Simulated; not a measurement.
## Response properties of ScS (Fm-3m)

The conventional cell has a = 5.148 Å, b = 5.148 Å, c = 5.148 Å, α = 90.00°, β = 90.00°, γ = 90.00°. Sc (atom 1) is surrounded by 6 S at 2.57 Å. S (atom 2) has 6 Sc at 2.57 Å as nearest neighbours.

The program runs use the cell relaxed by PAW under their functional.

(1) What do its conduction electrons give? (PBEsol, all-electron LAPW, scalar-relativistic; a = 5.148 Å; k mesh 12×12×12, fine mesh 20×20×20, Fermi-Dirac smearing of 0.100 eV, basis error target 1 meV/atom)

(2) How stiff is it? (PBEsol, PAW on the program's default frozen-core files (fitted under PBE), scalar-relativistic; a = 5.148 Å; k mesh 16×16×16, strains of ±0.003, Fermi-Dirac smearing of 0.080 eV, cutoff 420 eV)

(3) How does it vibrate? (PBEsol, all-electron LAPW, scalar-relativistic; a = 5.148 Å; k mesh 14×14×14, Fermi-Dirac smearing of 0.100 eV, basis error target 0.5 meV/atom; q mesh 2×2×2)

Results:

(1) Fermi-surface sums: N(E_F) = 0.50 states/eV/atom, ħω_p (r.m.s. of x, y, z) = 6.7 eV, Fermi speed = 0.73×10⁶ m/s.

(2) Elastic moduli (Hill averages, relaxed ions; θ_D from sound speeds over directions): B = 110 GPa, G = 59.7 GPa, C11 = 268 GPa, C44 = 36.3 GPa, ν = 0.270, θ_D = 495 K.

(3) Harmonic phonons by finite displacements (negative means unstable): highest mode = 337 cm⁻¹, lowest at L = 98.5 cm⁻¹, lowest at X = 115 cm⁻¹, highest at Γ = 323 cm⁻¹.

Known limits: these sums move with the mesh, by several per cent and more for small sheets (Fermi surface); frozen-core PAW files fitted under PBE, their cores solved anew for the functional of the run (moduli); responses of metals move with mesh and smearing (moduli, phonons); the softest shear constant rests on one k mesh, and a soft shear can herald a distortion on cooling (moduli).

Wall time of the runs, where recorded: PBEsol elastic-constant run (2 atoms), 31 s on one thread of Intel Xeon 6975P-C (Granite Rapids); PBEsol band structure (2 atoms), 39 s on one thread of Intel Xeon 6975P-C (Granite Rapids); PBEsol phonon run, 24 min on one thread of Arm Neoverse V2. Launch command of the longest: `dft run input.yaml --threads 1 --pin off --max-ram 3072MiB --backend cpu --events-out ev --progress --plain --runs-dir out`. This isn't a like-for-like benchmark. The hosts were shared, and the program was a development build.
